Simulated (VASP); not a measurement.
# InAg under changes of volume

One of the cells (20.694 Å³/atom); the others are scaled copies at fixed shape and fractional positions:

```
In Ag
1.0
     3.45907    0.00000    0.00000
     0.00000    3.45907    0.00000
     0.00000    0.00000    3.45907
In Ag
1 1
Direct
  0.50000 0.50000 0.50000
  0.00000 0.00000 0.00000
```

The cell comes from a database or a generator and needn't be the stable form of this composition.

```yaml
Program: VASP 6.6.1
Functional: r2SCAN
Potentials_or_basis: VASP PAW PBE potentials, release 64 (In_d, Ag)
Cutoff: 520 eV
k_mesh: 8 × 8 × 8
Occupations: fermi-dirac, width 0.05 eV
Spin: no spin polarisation
```

```tsv
volume (Å³/atom)	energy over the lowest point (meV/atom)	pressure (GPa)
19.866	7.95	3.0
20.280	1.93	1.4
20.694	0.00	0.0
21.108	1.60	-1.3
21.522	?	?
```

Task: What does the run at 21.522 Å³/atom give?

Result: Energy over the lowest point 6.20 meV/atom; pressure -2.3 GPa.

Worked out: A Birch-Murnaghan fit of order 2 (a polynomial in V^(-2/3)) to the other rows has its minimum at 20.71 Å³/atom with B0 = V·E''(V) = 70 GPa. It gives 6.52 meV/atom at 21.522 Å³/atom, against the run's 6.20, and -dE/dV = -2.5 GPa, against -2.3.

Energies are extrapolated to zero smearing.

Caveats: the PAW data sets were made with another functional, which shifts forces and pressure a little.

Time and hardware: 5 timed runs behind this (r2SCAN equation of state; inputs of 2 atoms) took 64 to 76 s of wall time each (median 69 s), on one MPI rank of Intel Xeon Platinum 8488C (Sapphire Rapids). Launch command: `mpirun -np 1 vasp_std > vasp.out`. The hosts were shared with other jobs.
